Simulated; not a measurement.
What DFT gives for Si2N2O

```yaml
crystal:
  lattice:
    - [4.41098, 2.74172, 0.00000]
    - [4.41098, -2.74172, 0.00000]
    - [0.00000, 0.00000, -4.83897]
  atoms:
    - { symbol: Si, position: [0.33000, 0.03200, 0.72900] }
    - { symbol: Si, position: [0.67000, 0.96800, 0.22900] }
    - { symbol: Si, position: [0.96800, 0.67000, 0.72900] }
    - { symbol: Si, position: [0.03200, 0.33000, 0.22900] }
    - { symbol: O, position: [0.20400, 0.79600, 0.77000] }
    - { symbol: O, position: [0.79600, 0.20400, 0.27000] }
    - { symbol: N, position: [0.34650, 0.09310, 0.37400] }
    - { symbol: N, position: [0.65350, 0.90690, 0.87400] }
    - { symbol: N, position: [0.90690, 0.65350, 0.37400] }
    - { symbol: N, position: [0.09310, 0.34650, 0.87400] }
```

Single point with r2SCAN, no spin polarisation. Cutoff 500 eV, PAW datasets, 6×6×5 Γ-centred k mesh, fermi-dirac filling (width 0.034 eV).

(1) How is the charge shared?

(2) Where is the largest force?

(3) Is the cell too large or too small?

(4) Metal or insulator? Give the gap.

Origin: a database entry at a rescaled volume. Caveats: forces this large suggest misplaced atoms in the database entry; atoms or cell far from equilibrium.

Answers

(1) Bader charges in e: Si +3.26, N -2.42, O -1.69. In the mean Si gives up most and N takes most.

(2) The largest is on Si1 (and as large on other atoms): 2.14 eV/Å, components (-1.58, -0.40, 1.37). It makes 52° with the line to a nearest neighbour, O5 at 1.64 Å.

(3) The pressure is 4.2 GPa (compression positive), so with the atoms held at these fractions the cell would first expand; the forces are large, so a full relaxation may end otherwise. The principal stresses 0.9, 1.0, 10.6 GPa differ, so its shape would change too.

(4) The gap is 5.74 eV, direct at the points sampled.

The run behind this (10 atoms in its input) took 2.4 min of wall time on one thread (processor not recorded). The program was a development build.
